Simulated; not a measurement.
# Sr: frozen-core PAW against all-electron methods

```yaml
crystal:
  lattice:
    - [4.32968, 0.00000, 0.00000]
    - [-2.16484, 3.74962, 0.00000]
    - [0.00000, 0.00000, 7.09121]
  atoms:
    - { symbol: Sr, position: [0.33333, 0.66667, 0.25000] }
    - { symbol: Sr, position: [0.66667, 0.33333, 0.75000] }
```

Atoms are numbered in the order listed.

Structure from Materials Project entry mp-139 (possibly hypothetical), not relaxed further. The listed cell was then made from it by scaling, straining or moving an atom.

Methods: DFT, r2SCAN, PAW with the program's default frozen-core files, scalar-relativistic; DFT, r2SCAN, all-electron LAPW, scalar-relativistic.

For PAW: a Γ-centred 11×11×6 k mesh, Fermi–Dirac smearing of 0.05 eV, cutoff 500 eV, no spin polarisation; the PAW files were made with PBE, and the program remakes their frozen cores for this functional. LAPW targets a basis error of 0.25 meV/atom. The runs share mesh, smearing and spin set-up. Plane-wave (PAW) pressures include the program's estimate of the Pulay term.

Stress and pressure are positive in compression.

The change that made this cell: volume scaled by 1.02.

PAW results:

```
       quantity    PAW
 pressure (GPa)  -0.07
stress xx (GPa)  -0.16
stress zz (GPa)   0.10
```

**Question.** What does all-electron LAPW give for the same quantities?

**Answer.** 
```csv
quantity,LAPW
pressure (GPa),-0.08
stress xx (GPa),-0.17
stress zz (GPa),0.10
```

Time and hardware: of two timed runs behind this (inputs of 2 atoms), the shorter took 11 s of wall time and the longer 14 s, on one thread of Arm Neoverse V2. Launch command: `dft run input.yaml --threads 1 --pin off --max-ram 2048MiB --backend cpu --events-out ev --progress --plain --runs-dir out`. The hosts were shared, and the program was a development build.
